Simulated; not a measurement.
## LuBO3, a database entry at a rescaled volume

```
CELL_PARAMETERS angstrom
2.48882 4.31076 0.00000
-2.48882 4.31076 0.00000
-2.48882 1.43692 5.47254
ATOMIC_POSITIONS crystal
Lu 0.00000 0.00000 0.00000
Lu 0.50000 0.00000 0.50000
O 0.97130 0.77870 0.75000
O 0.25000 0.22130 0.75000
O 0.52870 0.50000 0.75000
O 0.02870 0.22130 0.25000
O 0.75000 0.77870 0.25000
O 0.47130 0.50000 0.25000
B 0.25000 0.50000 0.75000
B 0.75000 0.50000 0.25000
```

The numbers come from plane-wave PAW DFT: r2SCAN, no spin polarisation, 500 eV, 7×7×7 Γ-centred k points, fermi-dirac occupations (width 0.1 eV). Nothing was relaxed.

Task: Where is the largest force?

Result: The largest is on O6 (and as large on other atoms): 0.06 eV/Å, components (-0.06, 0.00, 0.00). It makes 0° with the line to a nearest neighbour, B10 at 1.39 Å, pointing towards it.

Task: Metal or insulator? Give the gap.

Result: The gap on the k mesh is 5.58 eV; the mesh may miss the band edges, so the true gap of this level can be smaller.

Task: How is the charge shared?

Result: Bader charges in e: Lu +2.31, B +2.41, O -1.57. In the mean B gives up most and O takes most.

Task: Which orbitals make up the band edges?

Result: Within 0.7 eV of the edges, the states project mainly on O p (89 %) below the gap and on Lu d (41 %), Lu s (33 %) and O s (15 %) above it.

Task: Is it stable against the elements?

Result: -3.32 eV an atom against the elements' usual phases (free molecules for gases, crystals otherwise, with no correction for O₂ or N₂), so it is bound against them; other compounds may still compete. Relaxing would lower it.

Task: Is the cell too large or too small?

Result: The pressure is -6.3 GPa (compression positive), so with the atoms held at these fractions the cell would first shrink. The principal stresses -6.9, -6.9, -5.2 GPa differ, so its shape would change too.

Origin: a database entry at a rescaled volume. Caveats: an odd or shifted mesh can miss the band edges, so this level's true gap may be smaller.

The run behind this (10 atoms in its input) took 2.4 min of wall time on one thread (processor not recorded). Launch command: `dft run input.yaml --threads 1 --pin off --max-ram 2560MiB --backend cpu --events-out ev --progress --plain --runs-dir out`. The program was a development build.
